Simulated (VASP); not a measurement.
# RbH: single point with PBE

RbH:

```
Rb H
1.0
     0.00000    3.01850    3.01850
     3.01850    0.00000    3.01850
     3.01850    3.01850    0.00000
Rb H
1 1
Direct
  0.00000 0.00000 0.00000
  0.50000 0.50000 0.50000
```

```
Program             : VASP 6.6.1
Task                : single point
Functional          : PBE
Potentials or basis : VASP PAW PBE potentials, release 64 (Rb_sv_GW, H_GW)
Cutoff              : 350 eV
k mesh              : 3 × 3 × 3
Occupations         : gaussian, width 0.02 eV
Spin                : no spin polarisation
```

```yaml
Pressure: -0.5 GPa
Band_gap_on_the_k_mesh: 4.07 eV, indirect (least direct gap 4.35 eV)
```

Levels at points of the mesh, in eV from the valence-band top:
```tsv
k point	band 2	band 3	band 4	band 5	band 6	band 7	band 8	band 9
(0.00, 0.00, 0.00)	-9.74	-9.74	-9.74	-1.54	7.02	7.15	7.15	7.15
```

Wall time 8.6 s on 1 thread of Intel(R) Xeon(R) Platinum 8375C CPU @ 2.90GHz (Ice Lake) (shared host), peak memory 0.15 GiB.

Caveat: the k mesh is coarse (spacing up to 0.60 Å⁻¹), so the values aren't converged; the cutoff is under 1.25 times the usual one of these potentials, so pressure, stress and relaxed cells hold a basis-set (Pulay) error; an odd mesh through Γ misses points on the zone boundary, where band edges often lie.
